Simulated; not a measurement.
Runs of the program on HgSe. It takes space group F-43m (No. 216, cubic). Conventional cell: a = 6.078 Å, b = 6.078 Å, c = 6.078 Å, α = 90.00°, β = 90.00°, γ = 90.00°. Hg (site symmetry -43m) has 4 Se at 2.63 Å as nearest neighbours. Se (site symmetry -43m) has 4 Hg at 2.63 Å as nearest neighbours.

```tsv
task	level	potentials or basis	spin	cell	k mesh	cutoff (eV)	pressure (GPa)	relaxed volume (Å³/atom)
relaxation of cell and atoms	BLYP	all-electron LAPW, scalar-relativistic	off	relaxed	8 × 8 × 8	-	0.0	33.03
relaxation of cell and atoms	RPBE+D4	all-electron LAPW, scalar-relativistic	off	relaxed	8 × 8 × 8	-	0.0	29.42
band structure	r2SCAN	all-electron LAPW, scalar-relativistic	off	as given	8 × 8 × 8	278	2.9	-
band structure	revPBE	all-electron LAPW, scalar-relativistic	off	as given	8 × 8 × 8	278	(b)	-
band structure	PBEsol	all-electron LAPW, relativistic spinors	SOC, no magnetisation	as given	6 × 6 × 6	278	1.0	-
band structure	LDA	all-electron LAPW, scalar-relativistic	off	as given	8 × 8 × 8	278	-0.4	-
band structure	PBEsol	all-electron LAPW, scalar-relativistic	off	as given	8 × 8 × 8	278	(a)	-
relaxation of cell and atoms	revPBE+D3(BJ)	all-electron LAPW, relativistic spinors	SOC, no magnetisation	relaxed	6 × 6 × 6	-	0.0	28.77
```

Alike in all rows: smearing fermi-dirac 0.05 eV; basis error allowed 0.001 eV/atom.

Question: Fill in the values left out.

Answer: (a) 1.5; (b) 6.2.

Caveats: the k mesh is thin for a metal, which can move the energy by tens of meV per atom (some runs); the volume moved by over 15 % (some runs); the volume moved by +18 % from the deposited cell, more than functionals usually miss (some runs).

Runs at the PBE level aren't shown here.

Cost: 8 timed runs behind this (inputs of 2 atoms) needed 22 s to 1.9 min of wall time each (median 40 s), on one thread of Intel Xeon Platinum 8488C (Sapphire Rapids). Of these: PBEsol band structure, 22 s; revPBE band structure, 23 s; r2SCAN band structure, 30 s; BLYP cell relaxation, 50 s; PBEsol band structure with spin-orbit coupling, 99 s; revPBE+D3(BJ) cell relaxation with spin-orbit coupling, 1.9 min. The times give a sense of scale, and aren't a controlled comparison. The hosts were shared, and the program was a development build.
